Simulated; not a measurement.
The calculation used DFT PBE, scalar-relativistic, plane waves, PAW. Settings: cutoff 420 eV, Γ-centred meshes no coarser than 0.19 Å⁻¹ for metals and 0.3 Å⁻¹ for insulators (2π included), Gaussian smearing.

All energies are static (0 K, no zero-point motion). Only the structures computed here compete, so a lower one can exist. For metals, differences of a few meV/atom aren't resolved. No run is spin-polarised.

7 distinct structures were compared, and only named types are asked about.

(1) Which is lower for CaP₃, the Cu3Au (L1_2) or the A15 structure, and by how much?

## Answers

(1) The Cu3Au (L1_2) structure, by 155 meV/atom. It takes 17.7 Å³/atom against 18.1.

Time and hardware: 10 of the runs behind this (PBE cell relaxation) took 10 s to 9.8 min of wall time each (median 84 s), on one thread of Arm Neoverse V1 or Intel Xeon 6975P-C (Granite Rapids), where recorded. Some shared hosts; development build.
